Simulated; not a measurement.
**MoSeS: computed properties**

Level of theory: DFT PBE+D3(BJ), scalar-relativistic, plane waves, PAW.

Cutoff 420 eV; k points 12×12×4 on the computed 6-atom cell (Γ-centred); Gaussian smearing, width 0.02 eV; no spin polarisation.

The structure is relaxed at this level of theory with its symmetry kept. Whether it is the stable form of this composition wasn't checked.

```xyz
6
Lattice="3.2106 0.0000 0.0000 -1.6053 2.7804 0.0000 0.0000 0.0000 12.4143" Properties=species:S:1:pos:R:3 pbc="T T T"
Mo    0.0000    1.8536    0.6327
Mo    1.6053    0.9268    6.8391
Se    0.0000    1.8536    8.5374
Se    0.0000    1.8536    5.1407
S     1.6053    0.9268   -0.9134
S     1.6053    0.9268    2.1788
```

```json
{
 "Space group": "P-6m2 (No. 187)",
 "Volume per atom": "18.47 Å³",
 "Kohn–Sham band gap": "0.66 eV",
 "Löwdin character of the top 1 eV of the valence band": "Mo 4d 53 %, Se 4p 38 %",
 "Löwdin character of the lowest 1 eV of the conduction band": "Mo 4d 65 %, S 3p 22 %",
 "Bader charges (e)": "Mo (1 in the cell) 1.24, Mo (1 in the cell) 0.94, Se (2 in the cell) -0.46, S (2 in the cell) -0.63"
}
```

A ferromagnetic start lost its moments in a first run, so spin was left out; other magnetic orders weren't tried.

Cost: 1 run of about 3.9 core-minutes, on Arm Neoverse V2 (shared hosts).